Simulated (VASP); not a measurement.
NaFeO2:

```xyz
4
Lattice="1.5090 0.8712 5.3371 -1.5090 0.8712 5.3371 0.0000 -1.7424 5.3371" Properties=species:S:1:pos:R:3 pbc="T T T"
Fe    0.0000    0.0000    8.0056
Na    0.0000    0.0000    0.0000
O     0.0000    0.0000    3.7604
O     0.0000    0.0000   12.2508
```

The cell is a database's computed one.

Base run:

| Quantity | Value |
| --- | --- |
| Program | VASP 6.6.1 |
| Functional | LDA |
| Potentials or basis | VASP PAW LDA potentials, release 64 (Fe, Na_pv, O) |
| Cutoff | 520 eV |
| k mesh | 7 × 7 × 7 |
| Occupations | fermi-dirac, width 0.05 eV |
| Spin | collinear spin, ferromagnetic start |
| Starting moments | [3.0, 0.0, 0.0, 0.0] μB |

Its results: net moment 2.54 μB per cell.

Question: After a change of settings the same cell gave: net moment 4.85 μB per cell. Which change was it?
A. functional from LDA to BLYP; potentials or basis from VASP PAW LDA potentials, release 64 (Fe, Na_pv, O) to VASP PAW PBE potentials, release 64 (Fe, Na_pv, O)
B. functional from LDA to PBEsol; potentials or basis from VASP PAW LDA potentials, release 64 (Fe, Na_pv, O) to VASP PAW PBE potentials, release 64 (Fe, Na_pv, O)
C. functional from LDA to revPBE; potentials or basis from VASP PAW LDA potentials, release 64 (Fe, Na_pv, O) to VASP PAW PBE potentials, release 64 (Fe, Na_pv, O)
D. functional from LDA to r2SCAN; potentials or basis from VASP PAW LDA potentials, release 64 (Fe, Na_pv, O) to VASP PAW PBE potentials, release 64 (Fe, Na_pv, O)

Answer: C.

Caveats: a cell with one magnetic atom can't hold antiferromagnetic order, which such compounds often take.

Cost: 9 timed runs behind this (inputs of 4 atoms) took 5.4 to 24 min of wall time each (median 6.6 min), on one MPI rank of Intel Xeon Platinum 8559C (Emerald Rapids). Of these: PBEsol band structure, 5.4 min; revPBE band structure, 6.3 min; PBE band structure, 6.6 min; BLYP band structure, 6.9 min; LDA band structure, 13 min; r2SCAN band structure, 24 min. The times give a sense of scale, and aren't a controlled comparison. The hosts were shared with other jobs, which can slow a run.
